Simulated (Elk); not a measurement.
The system is BAs.

```xyz
2
Lattice="0.0000 2.3885 2.3885 2.3885 0.0000 2.3885 2.3885 2.3885 0.0000" Properties=species:S:1:pos:R:3 pbc="T T T"
As    3.5827    3.5827    3.5827
B     0.0000    0.0000    0.0000
```

Base run:

| Property | Result |
| --- | --- |
| Program | Elk 11.2.3 (patched build) |
| Functional | TB-mBJ |
| Potentials or basis | APW+lo |
| rgkmax | 8 |
| k mesh | 10 × 10 × 10 |
| Occupations | fermi-dirac, width 0.05 eV |
| Spin | no spin polarisation |

Its results: band gap on the k mesh 1.75 eV, indirect (least direct gap 3.81 eV).

Task: The run is repeated on the same cell with these changes: functional from TB-mBJ to PBEsol. What comes out?

Result: Band gap on the k mesh 1.09 eV, indirect (least direct gap 3.25 eV).

Caveats: this is a model potential without an energy functional, so only levels have meaning (some runs).

Not every run made on this cell is shown here.

Wall times with 2 atoms in the input: PBEsol band structure, 31 s; TB-mBJ band structure, 93 s. They ran on 2 threads of Arm Neoverse V2. Launch command: `OMP_NUM_THREADS=2 elk`. The times give a sense of scale, and aren't a controlled comparison. The hosts were shared, so the times are rough.
